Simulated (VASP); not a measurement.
# AlAs (P6_3/mmc) in VASP: equation of state

Aim: energy against volume of AlAs in PBE, for its equilibrium volume and stiffness.

Everything below comes from runs of VASP 6.6.1. Logs are shortened: lines on timing, memory, paths and dates and some standing lists are left out, and cuts for length are marked.

### 1 The crystal as given

The structure is hexagonal, space group P6_3/mmc (No. 194). Conventional cell: a = 3.785 Å, b = 3.785 Å, c = 5.996 Å, α = 90.00°, β = 90.00°, γ = 120.00°. As (site symmetry -6m2) has 6 Al at 2.65 Å as nearest neighbours. Al (site symmetry -3m) is surrounded by 6 As at 2.65 Å and 2 Al at 3.00 Å.

Measurements of this composition are mostly on another form, of space group No. 216.

### 2 Equation of state, PBE, 17.48 Å³/atom (volume scaled by 0.94)

INCAR

```
SYSTEM = AlAs
ALGO     = Normal         ! electronic algorithm
EDIFF    = 1E-7           ! SCF threshold, eV
ENCUT    = 520            ! plane-wave cutoff, eV
GGA      = PE             ! functional
ISIF     = 2              ! what is computed and relaxed
ISMEAR   = -1             ! smearing method
LASPH    = .True.         ! aspherical terms in the spheres
LCHARG   = .False.        ! write CHGCAR
LREAL    = .False.        ! projectors in reciprocal space
LWAVE    = .False.        ! write WAVECAR
NBANDS   = 16             ! bands
NELM     = 60             ! most SCF steps
PREC     = Accurate       ! precision mode
SIGMA    = 0.05           ! smearing width, eV
```

KPOINTS

```
k-points
0
Gamma
  8 8 5
  0 0 0
```

POSCAR

```
AlAs
1.0
    3.7076368779      0.0000000000      0.0000000000
   -1.8538184390      3.2109077243      0.0000000000
    0.0000000000      0.0000000000      5.8731094944
As Al
2 2
Direct
    0.3333333333      0.6666666667      0.2500000000
    0.6666666667      0.3333333333      0.7500000000
    0.0000000000      0.0000000000      0.0000000000
    0.0000000000      0.0000000000      0.5000000000
```

Potentials or basis: VASP PAW PBE potentials, release 64 (As, Al).

Command:

```
> cat potpaw_PBE.64/As/POTCAR potpaw_PBE.64/Al/POTCAR > POTCAR
> mpirun -np 1 vasp_std > vasp.out
```

OUTCAR:

```text
SYSTEM = AlAs
   EDIFF = 1E-7
   ENCUT = 520
   GGA = PE
   ISIF = 2
   ISMEAR = -1
   LASPH = .True.
   LREAL = .False.
   NELM = 60
   PREC = Accurate

 Found     30 irreducible k-points:

 Following reciprocal coordinates:
            Coordinates               Weight
  0.000000  0.000000  0.000000      1.000000
  0.125000 -0.000000  0.000000      6.000000
  0.250000 -0.000000  0.000000      6.000000
  0.375000 -0.000000  0.000000      6.000000
  0.500000 -0.000000  0.000000      3.000000
  0.125000  0.125000  0.000000      6.000000
   k-points           NKPTS =     30   k-points in BZ     NKDIM =     30   number of bands    NBANDS=     16
   number of dos      NEDOS =    301   number of ions     NIONS =      4
   total plane-waves  NPLWV =  37632
   dimension x,y,z NGX =    28 NGY =   28 NGZ =   48
   dimension x,y,z NGXF=    56 NGYF=   56 NGZF=   96
   ions per type =               2   2
   NGX,Y,Z   is equivalent  to a cutoff of  12.55, 12.55, 13.59 a.u.
   NGXF,Y,Z  is equivalent  to a cutoff of  25.11, 25.11, 27.17 a.u.
 SYSTEM =  AlAs
   PREC   = accura    normal or accurate (medium, high low for compatibility)
   ISTART =      0    job   : 0-new  1-cont  2-samecut
   ICHARG =      2    charge: 1-file 2-atom 10-const
   ISPIN  =      1    spin polarized calculation?
   LNONCOLLINEAR =      F non collinear calculations
   LSORBIT =      F    spin-orbit coupling
   LASPH  =      T    aspherical Exc in radial PAW
   ENCUT  =  520.0 eV  38.22 Ry    6.18 a.u.   6.89  6.89 10.92*2*pi/ulx,y,z
   NELM   =     60;   NELMIN=  2; NELMDL= -5     # of ELM steps
   EDIFF  = 0.1E-06   stopping-criterion for ELM
   LREAL  =      F    real-space projection
   EDIFFG = 0.1E-05   stopping-criterion for IOM
   NSW    =      0    number of steps for IOM
   IBRION =     -1    ionic relax: 0-MD 1-quasi-New 2-CG
   NFREE  =      0    steps in history (QN), initial steepest desc. (CG)
   ISIF   =      2    stress and relaxation
   ISYM   =      2    0-nonsym 1-usesym 2-fastsym
   POTIM  = 0.5000    time-step for ionic-motion
   TEBEG  =    0.0;   TEEND  =   0.0 temperature during run
   PSTRESS=    0.0 pullay stress
   NELECT =      16.0000    total number of electrons
   NUPDOWN=      -1.0000    fix difference up-down
   EMIN   =  10.00;   EMAX   =-10.00  energy-range for DOS
   EFERMI =   0.00;   METHOD = LEGACY
   ISMEAR =    -1;   SIGMA  =   0.05  broadening in eV -4-tet -1-fermi 0-gaus
   EFERMI_NEDOS =   21; number of points for ismear=-14 and -15
   IALGO  =     38    algorithm
   IMIX   =      4    mixing-type and parameters
     AMIX     =   0.40;   BMIX     =  1.00
     AMIX_MAG =   1.60;   BMIX_MAG =  1.00
  volume/ion in A,a.u.               =      17.48       117.96
  Fermi-wavevector in a.u.,A,eV,Ry     =   1.001345  1.892268 13.642454  1.002692
  Thomas-Fermi vector in A             =   2.133761
   LORBIT       =      0    0 simple, 1 ext, 2 COOP (PROOUT), +10 PAW based schemes
   GGA     = PE    functional components
[... 5 lines left out ...]
 non-spin polarized calculation
  energy-cutoff  :      520.00
  volume of cell :       69.92
 maximum number of plane-waves:      1895
 NGX is ok and might be reduce to    28
   NGX = 13   NGY = 13   NGZ = 21

 number of electron      15.9999999 magnetization

 Free energy of the ion-electron system (eV)
  ---------------------------------------------------
  ext. energy  EPLUGINS =         0.00000000
  ---------------------------------------------------
  free energy    TOTEN  =       -17.71634256 eV

  energy without entropy =      -17.70958643  energy(sigma->0) =      -17.71296449

 E-fermi :   6.9368     XC(G=0): -10.3783

 val. band max:        6.8765919938   @ k =   0.1250  -0.0000   0.2000
 cond. band min:       6.9435346358   @ k =   0.2500  -0.0000   0.0000
 fundamental gap:      0.0669426420
 Fermi energy:         6.9368070353

 k-point     1 :       0.0000    0.0000    0.0000
  band No.  band energies     occupation
      1      -6.7016      2.00000
      2      -4.1454      2.00000
      3      -0.4701      2.00000
      4       6.4026      1.99995
      5       6.4026      1.99995
      6       6.5965      1.99779
[... 8 lines left out ...]
     15      12.4999      0.00000
     16      13.2720      0.00000

 k-point     2 :       0.1250   -0.0000    0.0000
  band No.  band energies     occupation
      1      -6.5059      2.00000
      2      -4.0129      2.00000
      3      -0.2509      2.00000
      4       4.4407      2.00000
      5       5.5601      2.00000
      6       5.5762      2.00000
[... 8 lines left out ...]
     15      12.5949      0.00000
     16      13.3295      0.00000

 k-point     3 :       0.2500   -0.0000    0.0000
  band No.  band energies     occupation
      1      -5.9342      2.00000
      2      -3.6815      2.00000
      3       0.4006      2.00000
      4       2.1447      2.00000
      5       3.8293      2.00000
      6       4.7179      2.00000
[... 8 lines left out ...]
     15      13.6698      0.00000
     16      13.8524      0.00000

 k-point     4 :       0.3750   -0.0000    0.0000
  band No.  band energies     occupation
      1      -5.0579      2.00000
      2      -3.4586      2.00000
      3       0.5229      2.00000
      4       1.4591      2.00000
      5       2.3135      2.00000
      6       4.1671      2.00000
[... 8 lines left out ...]
     15      15.8794      0.00000
     16      16.2784      0.00000

 k-point     5 :       0.5000   -0.0000    0.0000
  band No.  band energies     occupation
      1      -4.2914      2.00000
      2      -3.7383      2.00000
      3       0.0346      2.00000
      4       1.6155      2.00000
      5       2.5922      2.00000
      6       3.3456      2.00000
[... 8 lines left out ...]
     15      16.0222      0.00000
     16      16.0387      0.00000

 k-point     6 :       0.1250    0.1250    0.0000
  band No.  band energies     occupation
      1      -6.1217      2.00000
      2      -3.7771      2.00000
      3       0.1845      2.00000
      4       3.0704      2.00000
      5       3.5093      2.00000
      6       5.9235      2.00000
[... 8 lines left out ...]
     15      14.0573      0.00000
     16      14.6506      0.00000

 [... further k-points ...]

------------------------ aborting loop because EDIFF is reached ----------------------------------------

  FORCE on cell =-STRESS in cart. coord.  units (eV):
  Direction    XX          YY          ZZ          XY          YZ          ZX
  --------------------------------------------------------------------------------------
  -------------------------------------------------------------------------------------
  Total        2.4527032      2.4527032      2.8553342     -0.0000000      0.0000000     -0.0000000
  in kB       56.2033836     56.2033836     65.4296220     -0.0000000      0.0000000     -0.0000000
  external PRESSURE =      59.2787964 kB  Pullay stress =       0.0000000 kB

 VOLUME and BASIS-vectors are now :
 -----------------------------------------------------------------------------
  energy-cutoff  :      520.00
  volume of cell :       69.92
      direct lattice vectors                 reciprocal lattice vectors
     3.707636878  0.000000000  0.000000000     0.269713576  0.155719206  0.000000000
    -1.853818439  3.210907724  0.000000000     0.000000000  0.311438411  0.000000000
     0.000000000  0.000000000  5.873109494     0.000000000  0.000000000  0.170267556

 POSITION                                       TOTAL-FORCE (eV/Angst)
 -----------------------------------------------------------------------------------
     -0.00000      2.14061      1.46828        -0.000000      0.000000      0.000000
      1.85382      1.07030      4.40483         0.000000     -0.000000      0.000000
      0.00000      0.00000      0.00000         0.000000     -0.000000      0.000000
      0.00000      0.00000      2.93655         0.000000     -0.000000      0.000000
 -----------------------------------------------------------------------------------
    total drift:                               -0.000000      0.000000     -0.000000

  FREE ENERGIE OF THE ION-ELECTRON SYSTEM (eV)
  ---------------------------------------------------
  free  energy   TOTEN  =       -17.7163425559 eV

  energy  without entropy=      -17.7095864255  energy(sigma->0) =      -17.71296449
```

It took 27 s on 1 thread of Intel Xeon Platinum 8259CL at 2.50GHz (Skylake/Cascade Lake), shared host; peak memory 0.19 GiB.

Results:

- Free energy: -17.7163 eV
- Pressure: 5.9 GPa
- Band gap on the k mesh: none (metal or under the smearing width)

### 3 Equation of state, PBE, 17.85 Å³/atom (volume scaled by 0.96)

INCAR

```
SYSTEM = AlAs
ALGO = Normal ; EDIFF = 1E-7
ENCUT = 520 ; GGA = PE
ISIF = 2 ; ISMEAR = -1
LASPH = .TRUE. ; LCHARG = .FALSE.
LREAL = .FALSE. ; LWAVE = .FALSE.
NBANDS = 16 ; NELM = 100
PREC = Accurate ; SIGMA = 0.05
```

KPOINTS

```
k-points
0
G
  8 8 5
  0 0 0
```

POSCAR

```
AlAs
1.0
    3.7337478570      0.0000000000      0.0000000000
   -1.8668739286      3.2335204956      0.0000000000
    0.0000000000      0.0000000000      5.9144707831
As Al
2 2
Direct
    0.3333333333      0.6666666667      0.2500000000
    0.6666666667      0.3333333333      0.7500000000
    0.0000000000      0.0000000000      0.0000000000
    0.0000000000      0.0000000000      0.5000000000
```

Potentials or basis: VASP PAW PBE potentials, release 64 (As, Al).

Command:

```
> cat potpaw_PBE.64/As/POTCAR potpaw_PBE.64/Al/POTCAR > POTCAR
> mpirun -np 1 vasp_std > vasp.out
```

It took 28 s on 1 thread of Intel Xeon Platinum 8259CL at 2.50GHz (Skylake/Cascade Lake), shared host; peak memory 0.19 GiB.

It converged, with:

| Item | Value |
| --- | --- |
| Free energy | -17.7610 eV |
| Pressure | 3.7 GPa |
| Band gap on the k mesh | none (metal or under the smearing width) |

### 4 Equation of state, PBE, 18.22 Å³/atom (volume scaled by 0.98)

INCAR

```
ALGO = Normal
EDIFF = 1E-7
ENCUT = 520
GGA = PE
ISIF = 2
ISMEAR = -1
LASPH = True
LCHARG = False
LREAL = False
LWAVE = False
NBANDS = 16
NELM = 80
PREC = Accurate
SIGMA = 0.05
```

KPOINTS

```
k-points
0
Gamma
  8 8 5
```

POSCAR

```
AlAs
1.0
    3.7594986560      0.0000000000      0.0000000000
   -1.8797493280      3.2558213416      0.0000000000
    0.0000000000      0.0000000000      5.9552615258
As Al
2 2
Direct
    0.3333333333      0.6666666667      0.2500000000
    0.6666666667      0.3333333333      0.7500000000
    0.0000000000      0.0000000000      0.0000000000
    0.0000000000      0.0000000000      0.5000000000
```

Command:

```
> cat potpaw_PBE.64/As/POTCAR potpaw_PBE.64/Al/POTCAR > POTCAR
> mpirun -np 1 vasp_std > vasp.out
```

Run time: 28 s. Hardware: 1 thread of Intel Xeon Platinum 8259CL at 2.50GHz (Skylake/Cascade Lake), shared host; peak memory 0.19 GiB.

It converged, with:

- Free energy: -17.7865 eV
- Pressure: 1.8 GPa
- Band gap on the k mesh: none (metal or under the smearing width)

### 5 Equation of state, PBE, 18.97 Å³/atom (volume scaled by 1.02)

INCAR is that of step 4.

KPOINTS is that of step 4.

POSCAR

```
AlAs
1.0
    3.8099677475      0.0000000000      0.0000000000
   -1.9049838738      3.2995288570      0.0000000000
    0.0000000000      0.0000000000      6.0352074618
As Al
2 2
Direct
    0.3333333333      0.6666666667      0.2500000000
    0.6666666667      0.3333333333      0.7500000000
    0.0000000000      0.0000000000      0.0000000000
    0.0000000000      0.0000000000      0.5000000000
```

Command:

```
> cat potpaw_PBE.64/As/POTCAR potpaw_PBE.64/Al/POTCAR > POTCAR
> mpirun -np 1 vasp_std > vasp.out
```

Wall time 29 s (1 thread of Intel Xeon Platinum 8259CL at 2.50GHz (Skylake/Cascade Lake), shared host); peak memory 0.19 GiB.

The run converged. Its results:

| Property | Result |
| --- | --- |
| Free energy | -17.7873 eV |
| Pressure | -1.6 GPa |
| Band gap on the k mesh | none (metal or under the smearing width) |

### 6 Equation of state, PBE, 19.34 Å³/atom (volume scaled by 1.04)

INCAR

```
PREC = Accurate
ENCUT = 520
EDIFF = 1E-7
ISMEAR = -1
SIGMA = 0.05
LREAL = False
LASPH = True
NELM = 60
ALGO = Normal
ISIF = 2
LWAVE = False
LCHARG = False
GGA = PE
NBANDS = 16
```

KPOINTS

```
Automatic mesh
0
Gamma
  8 8 5
```

POSCAR

```
AlAs
1.0
    3.8347084910      0.0000000000      0.0000000000
   -1.9173542456      3.3209549694      0.0000000000
    0.0000000000      0.0000000000      6.0743982188
As Al
2 2
Direct
    0.3333333333      0.6666666667      0.2500000000
    0.6666666667      0.3333333333      0.7500000000
    0.0000000000      0.0000000000      0.0000000000
    0.0000000000      0.0000000000      0.5000000000
```

Potentials or basis: VASP PAW PBE potentials, release 64 (As, Al).

Command:

```
> cat potpaw_PBE.64/As/POTCAR potpaw_PBE.64/Al/POTCAR > POTCAR
> mpirun -np 1 vasp_std > vasp.out
```

Run time: 35 s. Hardware: 1 thread of Intel Xeon Platinum 8259CL at 2.50GHz (Skylake/Cascade Lake), shared host; peak memory 0.2 GiB.

It converged, with:

| Quantity | Value |
| --- | --- |
| Free energy | -17.7661 eV |
| Pressure | -3.0 GPa |
| Band gap on the k mesh | none (metal or under the smearing width) |

### 7 Equation of state, PBE, 19.71 Å³/atom (volume scaled by 1.06)

INCAR: that of step 6 with these lines changed.

```diff
@@ -7,3 +7,3 @@
 LASPH = True
-NELM = 60
+NELM = 80
 ALGO = Normal
```

KPOINTS is that of step 6.

POSCAR

```
AlAs
1.0
    3.8591340444      0.0000000000      0.0000000000
   -1.9295670223      3.3421081191      0.0000000000
    0.0000000000      0.0000000000      6.1130896964
As Al
2 2
Direct
    0.3333333333      0.6666666667      0.2500000000
    0.6666666667      0.3333333333      0.7500000000
    0.0000000000      0.0000000000      0.0000000000
    0.0000000000      0.0000000000      0.5000000000
```

Command:

```
> cat potpaw_PBE.64/As/POTCAR potpaw_PBE.64/Al/POTCAR > POTCAR
> mpirun -np 1 vasp_std > vasp.out
```

It took 34 s on 1 thread of Intel Xeon Platinum 8259CL at 2.50GHz (Skylake/Cascade Lake), shared host; peak memory 0.2 GiB.

The run converged. Its results:

| Item | Value |
| --- | --- |
| Free energy | -17.7327 eV |
| Pressure | -4.2 GPa |
| Band gap on the k mesh | none (metal or under the smearing width) |

### 8 Equation of state, PBE

Potentials or basis: VASP PAW PBE potentials, release 64 (As, Al).

No new run: the results of the series are fitted here.

What came out:

```yaml
Equilibrium_volume: 18.60 Å³/atom
Bulk_modulus_at_fixed_shape_and_positions: 83 GPa
Pressure_derivative_of_the_bulk_modulus: 4.6
```

Energy against volume, from the lowest point:
```
volume (Å³/atom)  energy (meV/atom)
          17.480              19.56
          17.852               8.39
          18.223               2.03
          18.595               0.00
          18.967               1.83
          19.339               7.11
          19.711              15.48
```

Caveat: the cell was scaled at fixed shape and fractional positions, which overstates the stiffness of a crystal with free parameters, most of all of layers and chains.
